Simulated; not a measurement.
Straining HfZn2

Method: DFT PBEsol, scalar-relativistic, plane waves, PAW. (420 eV cutoff, 8×8×8 k-mesh, Gaussian smearing of 0.10 eV, no spin polarisation)

The relaxed crystal:

```
CELL_PARAMETERS angstrom
0.00000 3.61652 3.61652
3.61652 0.00000 3.61652
3.61652 3.61652 0.00000
ATOMIC_POSITIONS crystal
Hf 0.50000 0.50000 0.50000
Hf 0.75000 0.75000 0.75000
Zn 0.12500 0.12500 0.12500
Zn 0.62500 0.12500 0.12500
Zn 0.12500 0.12500 0.62500
Zn 0.12500 0.62500 0.12500
```

Deformation: all cell vectors scaled alike, the atoms relaxed, all within the symmetry that the strain leaves. Energies are extrapolated to zero smearing.

Spin–orbit coupling is left out, which can shift energies with elements as heavy as these.

| strain (%) | ΔE (meV/atom) | a (Å) | b (Å) | c (Å) |
| --- | --- | --- | --- | --- |
| -4.5 | 129.9 | 4.884 | 4.884 | 4.884 |
| -3.0 | 54.8 | 4.961 | 4.961 | 4.961 |
| -1.5 | 13.0 | 5.038 | 5.038 | 5.038 |
| +0.0 | 0.0 | 5.115 | 5.115 | 5.115 |
| +1.5 | 11.8 | 5.191 | 5.191 | 5.191 |
| +3.0 | 44.8 | 5.268 | 5.268 | 5.268 |
| +4.5 | 96.0 | 5.345 | 5.345 | 5.345 |

Task: What stiffness (1/V) d²E/dε² at zero strain does a cubic fit over all points give?

Result: A cubic fit gives (1/V) d²E/dε² = 1135 GPa at zero strain (nine times the bulk modulus at fixed shape).

Cost: 7 runs of about 1.5 core-minutes in all, on Arm Neoverse V1 (shared hosts).